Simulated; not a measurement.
# NiO2 (P6_3/mmc): a series of runs

One crystal, NiO2, is run at these levels: PBEsol; tasks: single point, equation of state.

All numbers are computed with an electronic-structure code; they aren't measurements. Logs are shortened: lines on timing, memory, paths and dates and some standing lists are left out, and cuts for length are marked.

**1. The crystal as given**

It takes space group P6_3/mmc (No. 194, hexagonal). Conventional cell: a = 2.912 Å, b = 2.912 Å, c = 10.555 Å, α = 90.00°, β = 90.00°, γ = 120.00°. Ni (site symmetry -3m) has 6 O at 1.93 Å as nearest neighbours. O (site symmetry 3m) has 3 Ni at 1.93 Å as nearest neighbours.

The cell comes from a database or a generator and needn't be the stable form of this composition.

**2. Single point, PBEsol, collinear spin, ferromagnetic start, 12.15 Å³/atom (volume scaled by 0.94)**

File input.yaml:

```yaml
crystal:
  lattice:
    - [2.8527033862, 0.0, 0.0]
    - [-1.4263516931, 2.4705136019, 0.0]
    - [0.0, 0.0, 10.3397958657]
  atoms:
    - { symbol: Ni, position: [0.0, 0.0, 0.5], spin: 1.0 }
    - { symbol: Ni, position: [0.0, 0.0, 0.0], spin: 1.0 }
    - { symbol: O, position: [0.3333333333, 0.6666666667, 0.589079] }
    - { symbol: O, position: [0.3333333333, 0.6666666667, 0.910921] }
    - { symbol: O, position: [0.6666666667, 0.3333333333, 0.410921] }
    - { symbol: O, position: [0.6666666667, 0.3333333333, 0.089079] }
kpoints:
  mp_grid: { grid: [10, 10, 3] }
scf:
  occupations: { method: fermi_dirac, width: 0.05 }
hamiltonian:
  xc: pbesol
  pseudopotentials: { kind: all_electron, lapw: { basis_error: 0.002 } }
magnetization:
  spin_polarized: true
output:
  forces: true
  stress: true
  eigenvalues: true
```

Potentials or basis: all-electron LAPW, scalar-relativistic.

The run is started by

```console
$ dft run input.yaml --threads 4 --pin off --max-ram 14336MiB --backend cpu --events-out ev --progress --plain --runs-dir out
```

The log of the run:

```text
Warning: RAYON_NUM_THREADS=4 ignored (pool sized by the plan → 4); use --threads N
LAPW: plane waves up to 10.673 Å⁻¹, error target 2.0e-3 eV per atom; small_component_spin mean_spin; O in spheres of 0.845 Å, 8 of its electrons in bands, Dirac shells []; Ni in spheres of 1.042 Å, 18 of its electrons in bands, Dirac shells [] (how accurate: hamiltonian.pseudopotentials.lapw.basis_error, Limitations)
Engine: dft, x86_64-unknown-linux-gnu
Pseudopotentials: kind: all_electron
Pseudopotential: Ni, LAPW, valence charge 18, lapw/all_electron/scalar/gaussian/Ni, Koelling and Harmon's equation, gaussian nucleus
Pseudopotential: O, LAPW, valence charge 8, lapw/all_electron/scalar/gaussian/O, Koelling and Harmon's equation, gaussian nucleus
Functional definition: PBEsol
  exchange = pbesol_x
  correlation = pbesol_c
Crystal: 6 atoms, lattice volume = 72.871 Å³
Basis set: ecut = 433.9894354576635 eV, 1475 PW (Γ), exchange–correlation at level 2
Bands: 42, of which v1, the nominal top of the filled ones, is band 34 counted from 1 (33 counted from 0)
Symmetry: 24 space group operations
Space group: P63/mmc (ITA 194), of the structure as read, at distance tolerance 4.2e-5 Å
Magnetic group: BNS 194.263 (UNI 1493), of the structure as read, at distance tolerance 4.2e-5 Å
k-points: 28 of 300
Non-local potential: Ni, projectors of the file, none
Non-local potential: O, projectors of the file, none
Initial density: superposition of atomic densities (chi_scale 0.1, normalization cell, long waves kept (reshape's long-wave potential 0.34 eV rms))
Starting moments: Σ|m| = 2 μB on 2 of 6 sites
Initial wavefunctions: plane waves of lowest kinetic energy (no species holds an atomic orbital)
Functional: x = pbesol(κ = 0.804, μ = 0.12345679012345678), c = pbesol(β = 0.046)
iter 1 solved again at ethr=4.68e-3 eV; its pass at ethr=1.00e-1 eV (dr2=3.18e0 eV) is discarded
SCF iter   1: F=—  HF=-90857.761487 eV  |F-HF|=—  |Δ(HF+E_count)|=         —  Δρ=5.49e-2 (↑5.49e-2 ↓3.74e-2)  dr2=3.18e0  dr2_m=7.10e-1  M=0.000 μB ∫|m|=0.252 μB  β_m=0.30  ethr=4.68e-3  ⟨swp⟩=2.0  Hψ=15847  notcnv=0
Mixer restart at iter 1: flushing history
preconditioner: auto → Resta (q_TF=auto, 2.697 Å⁻¹)  ε∞=6.4  [insulator: Δε(μ)=0.683 eV  Ē_g=12.434 eV  σ=0.050 eV  W_gap=1.00  n_scr=26 (ndim 8)  ℏωp=28.9 eV  f_vac=0.267  D(μ)=0.00/eV (n_scr^D=0)  ε∞_Penn≈6.4]
[... 16 lines left out ...]
SCF converged after 12 iterations
Magnetization: -0.0000 μB (34.0000 up, 34.0000 down)
Absolute magnetization: 0.0000 μB (∫|ρ↑−ρ↓|)
Spin contamination: 0.0000 ħ² per cell (⟨S²⟩ above its minimum at these occupations)
Per-site moments (μB) at R_I (Å): [(6.956247915468339e-7, 1.0423213499834534), (6.956247915468339e-7, 1.0423213499834534), (-6.109569214984845e-7, 0.8447366375277593), (-6.109569214984845e-7, 0.8447366375277593), (-6.109569214984845e-7, 0.8447366375277593), (-6.109569214984845e-7, 0.8447366375277593)]
Free energy (F): -90857.689097 eV
Harris-Foulkes:  -90857.689097 eV  (|F-HF|=2.29e-8)
Internal energy: -90857.689089 eV  (E = F + TS)
E sigma→0 (E₀):  -90857.689093 eV
Entropy (-TS):   -0.000007 eV (-0.001 meV/atom)
Fermi energy:    5.667868 eV
--- Per-component energies (eV) ---
  E_band       = -5115.575083
  E_kinetic    = 92146.416991
  E_xc         = -4282.262850
  E_electrostatic = -178721.843230  (all electrons and nuclei)
  E_smearing   = -0.000007  (= −TS)
  E_closure    = 0.000000  (closes the sum)
  E_atoms      = -90816.769220  (free atoms, spherical and without spin; not in F)
  Σ components = -90857.689097   (vs F -90857.689097, Δ=0.00e0)
  Basis errors (estimates in eV, not in F): energy 9.2e-4 per atom: plane waves 8.3e-4 (5.0e-4 summed), levels above the bands 2.6e-105, relativity 1.3e-7, radial functions 9.2e-5, core shells 6.2e-8; eigenvalues (radial functions only) 7.8e-6; not estimated: angular momenta, meshes, grids; target (lapw.basis_error) 2.0e-3; muffin-tin radii O 0.845 Å, Ni 1.042 Å
--- Forces (eV/Å), atoms counted from 1 ---
  atom   1  Ni     0.00000000     0.00000000     0.00000000
  atom   2  Ni     0.00000000     0.00000000    -0.00000000
  atom   3  O      0.00000000     0.00000000    -0.34688092
  atom   4  O      0.00000000     0.00000000     0.34688092
  atom   5  O      0.00000000    -0.00000000     0.34688092
  atom   6  O      0.00000000    -0.00000000    -0.34688092
  max |Σ_I F_I| component: 3.24e-17 eV/Å
--- Stress (GPa, compression-positive) ---
      -10.062574       0.000000       0.000000
        0.000000     -10.062574       0.000000
        0.000000       0.000000      -2.613280
  P = ⅓ Tr σ = -7.5795 GPa (-75.795 kbar)
--- Band table (eV; the first three rows and the last of 56) ---
  k-point 0 ↑: bands = ["-498.8388", "-498.8388", "-498.8388", "-498.8388", "-98.6341", "-98.6341", "-59.2289", "-59.2289", "-59.2289", "-59.2289", "-58.9093", "-58.9093", "-14.1944", "-14.1668", "-11.8254", "-11.7721", "-0.3086", "-0.3086", "-0.3047", "-0.3047", "-0.1739", "0.1268", "3.1627", "3.1627", "3.1633", "3.1633", "3.5417", "4.0302", "4.0302", "4.0464", "4.0464", "4.1706", "4.9358", "5.0987", "7.3562", "7.3562", "7.3703", "7.3703", "12.2342", "13.9947", "14.2182", "15.8243"]
  k-point 1 ↑: bands = ["-498.8388", "-498.8388", "-498.8388", "-498.8388", "-98.6341", "-98.6341", "-59.2289", "-59.2289", "-59.2289", "-59.2289", "-58.9093", "-58.9093", "-14.1876", "-14.1738", "-11.8120", "-11.7854", "-0.3076", "-0.3076", "-0.3057", "-0.3057", "-0.1044", "0.0454", "3.1629", "3.1629", "3.1632", "3.1632", "3.6899", "3.9984", "4.0342", "4.0342", "4.0423", "4.0423", "4.9950", "5.0713", "7.3597", "7.3597", "7.3668", "7.3668", "12.4928", "13.1808", "15.0047", "15.6154"]
  k-point 2 ↑: bands = ["-498.8388", "-498.8388", "-498.8388", "-498.8388", "-98.6337", "-98.6337", "-59.2329", "-59.2329", "-59.2299", "-59.2299", "-58.9088", "-58.9088", "-14.0705", "-14.0432", "-11.8354", "-11.7849", "-0.3813", "-0.3509", "-0.2280", "-0.2239", "-0.0459", "0.2433", "2.7071", "2.7238", "2.8813", "2.8856", "3.7574", "3.9062", "3.9444", "4.2265", "4.2396", "4.3785", "4.9868", "5.1617", "7.0302", "7.0668", "7.2827", "7.2976", "12.6526", "14.2214", "14.6499", "16.2674"]
  k-point 27 ↓: bands = ["-498.8388", "-498.8388", "-498.8388", "-498.8388", "-98.6302", "-98.6302", "-59.2611", "-59.2611", "-59.2534", "-59.2534", "-58.9030", "-58.9030", "-12.3173", "-12.3058", "-12.1553", "-12.1433", "-0.4175", "-0.3969", "-0.3069", "-0.2812", "0.3104", "0.3311", "1.7035", "1.7436", "1.8701", "1.9287", "2.6140", "2.6581", "3.4720", "3.4751", "4.2447", "4.2859", "4.5546", "4.5967", "6.5667", "6.5865", "6.6370", "6.6559", "18.0302", "18.1717", "19.0347", "19.1389"]
```

It took 34 s on 4 threads of AMD EPYC 7R43 (Zen 3), shared host; peak memory 0.77 GiB.

Results:

```
Free energy            : -90857.6891 eV
Pressure               : -7.6 GPa
Largest force          : 0.347 eV/Å
Band gap on the k mesh : 0.99 eV, indirect (least direct gap 1.31 eV)
Net moment             : 0.00 μB per cell
Absolute moment        : 0.00 μB per cell
```

Caveat: an odd mesh through Γ misses points on the zone boundary, where band edges often lie; the starting moments weren't kept.

**3. Single point, PBEsol, collinear spin, ferromagnetic start, 12.40 Å³/atom (volume scaled by 0.96)**

input.yaml, as its differences from that of step 2:

```diff
@@ -2,5 +2,5 @@
   lattice:
-    - [2.8527033862, 0.0, 0.0]
-    - [-1.4263516931, 2.4705136019, 0.0]
-    - [0.0, 0.0, 10.3397958657]
+    - [2.8727935086, 0.0, 0.0]
+    - [-1.4363967543, 2.4879121583, 0.0]
+    - [0.0, 0.0, 10.4126137287]
   atoms:
```

Potentials or basis: all-electron LAPW, scalar-relativistic.

The run is started by

```console
$ dft run input.yaml --threads 4 --pin off --max-ram 14336MiB --backend cpu --events-out ev --progress --plain --runs-dir out
```

It took 35 s on 4 threads of AMD EPYC 7R43 (Zen 3), shared host; peak memory 0.8 GiB.

The run converged. Its results:

```
Free energy            : -90857.6015 eV
Pressure               : -10.5 GPa
Largest force          : 0.599 eV/Å
Band gap on the k mesh : 0.97 eV, indirect (least direct gap 1.28 eV)
Net moment             : 0.00 μB per cell
Absolute moment        : 0.00 μB per cell
```

Caveat: an odd mesh through Γ misses points on the zone boundary, where band edges often lie; the starting moments weren't kept.

**4. Single point, PBEsol, collinear spin, ferromagnetic start, 12.66 Å³/atom (volume scaled by 0.98)**

input.yaml, as its differences from that of step 3:

```diff
@@ -2,5 +2,5 @@
   lattice:
-    - [2.8727935086, 0.0, 0.0]
-    - [-1.4363967543, 2.4879121583, 0.0]
-    - [0.0, 0.0, 10.4126137287]
+    - [2.8926065037, 0.0, 0.0]
+    - [-1.4463032519, 2.5050707154, 0.0]
+    - [0.0, 0.0, 10.4844271272]
   atoms:
```

The run is started by

```console
$ dft run input.yaml --threads 4 --pin off --max-ram 14336MiB --backend cpu --events-out ev --progress --plain --runs-dir out
```

It took 39 s on 4 threads of AMD EPYC 7R43 (Zen 3), shared host; peak memory 0.79 GiB.

It converged, with:

```
Free energy            : -90857.4877 eV
Pressure               : -13.0 GPa
Largest force          : 0.830 eV/Å
Band gap on the k mesh : 0.95 eV, indirect (least direct gap 1.24 eV)
Net moment             : 0.00 μB per cell
Absolute moment        : 0.00 μB per cell
```

Caveat: an odd mesh through Γ misses points on the zone boundary, where band edges often lie; the starting moments weren't kept.

**5. Single point, PBEsol, collinear spin, ferromagnetic start, 12.92 Å³/atom**

input.yaml, as its differences from that of step 4:

```diff
@@ -2,5 +2,5 @@
   lattice:
-    - [2.8926065037, 0.0, 0.0]
-    - [-1.4463032519, 2.5050707154, 0.0]
-    - [0.0, 0.0, 10.4844271272]
+    - [2.9121517351, 0.0, 0.0]
+    - [-1.4560758676, 2.5219973823, 0.0]
+    - [0.0, 0.0, 10.55527]
   atoms:
```

The run is started by

```console
$ dft run input.yaml --threads 4 --pin off --max-ram 14336MiB --backend cpu --events-out ev --progress --plain --runs-dir out
```

Wall time 39 s (4 threads of AMD EPYC 7R43 (Zen 3), shared host); peak memory 0.81 GiB.

Results (log left out):

```
Free energy            : -90857.3509 eV
Pressure               : -15.2 GPa
Largest force          : 1.041 eV/Å
Band gap on the k mesh : 0.93 eV, indirect (least direct gap 1.21 eV)
Net moment             : 0.00 μB per cell
Absolute moment        : 0.00 μB per cell
```

Caveat: an odd mesh through Γ misses points on the zone boundary, where band edges often lie; forces of over 1 eV/Å show positions far from the minimum, so gaps and moduli don't describe the material at rest; the starting moments weren't kept.

**6. Single point, PBEsol, collinear spin, ferromagnetic start, 13.18 Å³/atom (volume scaled by 1.02)**

input.yaml, as its differences from that of step 5:

```diff
@@ -2,5 +2,5 @@
   lattice:
-    - [2.9121517351, 0.0, 0.0]
-    - [-1.4560758676, 2.5219973823, 0.0]
-    - [0.0, 0.0, 10.55527]
+    - [2.9314380702, 0.0, 0.0]
+    - [-1.4657190352, 2.5386998385, 0.0]
+    - [0.0, 0.0, 10.6251744875]
   atoms:
```

Potentials or basis: all-electron LAPW, scalar-relativistic.

The run is started by

```console
$ dft run input.yaml --threads 4 --pin off --max-ram 14336MiB --backend cpu --events-out ev --progress --plain --runs-dir out
```

Run time: 36 s. Hardware: 4 threads of AMD EPYC 7R43 (Zen 3), shared host; peak memory 0.82 GiB.

It converged, with:

* Free energy: -90857.1937 eV
* Pressure: -17.2 GPa
* Largest force: 1.234 eV/Å
* Band gap on the k mesh: 0.91 eV, indirect (least direct gap 1.18 eV)
* Net moment: 0.00 μB per cell
* Absolute moment: 0.00 μB per cell

Caveat: an odd mesh through Γ misses points on the zone boundary, where band edges often lie; forces of over 1 eV/Å show positions far from the minimum, so gaps and moduli don't describe the material at rest; the starting moments weren't kept.

**7. Single point, PBEsol, collinear spin, ferromagnetic start, 13.44 Å³/atom (volume scaled by 1.04)**

input.yaml, as its differences from that of step 6:

```diff
@@ -2,5 +2,5 @@
   lattice:
-    - [2.9314380702, 0.0, 0.0]
-    - [-1.4657190352, 2.5386998385, 0.0]
-    - [0.0, 0.0, 10.6251744875]
+    - [2.9504739158, 0.0, 0.0]
+    - [-1.4752369579, 2.5551853643, 0.0]
+    - [0.0, 0.0, 10.6941710604]
   atoms:
```

The run is started by

```console
$ dft run input.yaml --threads 4 --pin off --max-ram 14336MiB --backend cpu --events-out ev --progress --plain --runs-dir out
```

Run time: 39 s. Hardware: 4 threads of AMD EPYC 7R43 (Zen 3), shared host; peak memory 0.8 GiB.

It converged, with:

| Item | Value |
| --- | --- |
| Free energy | -90857.0187 eV |
| Pressure | -18.9 GPa |
| Largest force | 1.410 eV/Å |
| Band gap on the k mesh | 0.89 eV, indirect (least direct gap 1.15 eV) |
| Net moment | 0.00 μB per cell |
| Absolute moment | 0.00 μB per cell |

Caveat: an odd mesh through Γ misses points on the zone boundary, where band edges often lie; forces of over 1 eV/Å show positions far from the minimum, so gaps and moduli don't describe the material at rest; the starting moments weren't kept.

**8. Single point, PBEsol, collinear spin, ferromagnetic start, 13.70 Å³/atom (volume scaled by 1.06)**

input.yaml, as its differences from that of step 7:

```diff
@@ -2,5 +2,5 @@
   lattice:
-    - [2.9504739158, 0.0, 0.0]
-    - [-1.4752369579, 2.5551853643, 0.0]
-    - [0.0, 0.0, 10.6941710604]
+    - [2.9692672499, 0.0, 0.0]
+    - [-1.484633625, 2.5714608691, 0.0]
+    - [0.0, 0.0, 10.7622886361]
   atoms:
```

The run is started by

```console
$ dft run input.yaml --threads 4 --pin off --max-ram 14336MiB --backend cpu --events-out ev --progress --plain --runs-dir out
```

Wall time 45 s (4 threads of AMD EPYC 7R43 (Zen 3), shared host); peak memory 0.8 GiB.

Results (log left out):

```
Free energy            : -90856.8281 eV
Pressure               : -20.4 GPa
Largest force          : 1.571 eV/Å
Band gap on the k mesh : 0.87 eV, indirect (least direct gap 1.13 eV)
Net moment             : 0.00 μB per cell
Absolute moment        : 0.00 μB per cell
```

Caveat: an odd mesh through Γ misses points on the zone boundary, where band edges often lie; forces of over 1 eV/Å show positions far from the minimum, so gaps and moduli don't describe the material at rest; the starting moments weren't kept.

**9. Equation of state, PBEsol, collinear spin, ferromagnetic start**

Potentials or basis: all-electron LAPW, scalar-relativistic.

This step only gathers the single runs of the series.

Results:

* Equilibrium volume: 11.59 Å³/atom (rough: see the caveat)
* Bulk modulus at fixed shape and positions: 181 GPa (rough)

Energy against volume, from the lowest point:
| volume (Å³/atom) | energy (meV/atom) |
| --- | --- |
| 12.145 | 0.00 |
| 12.404 | 14.60 |
| 12.662 | 33.57 |
| 12.920 | 56.37 |
| 13.179 | 82.57 |
| 13.437 | 111.73 |
| 13.696 | 143.50 |

Caveat: the minimum lies near or beyond the end of the volumes run; the cell was scaled at fixed shape and fractional positions, which overstates the stiffness of a crystal with free parameters, most of all of layers and chains; the starting moments weren't kept.
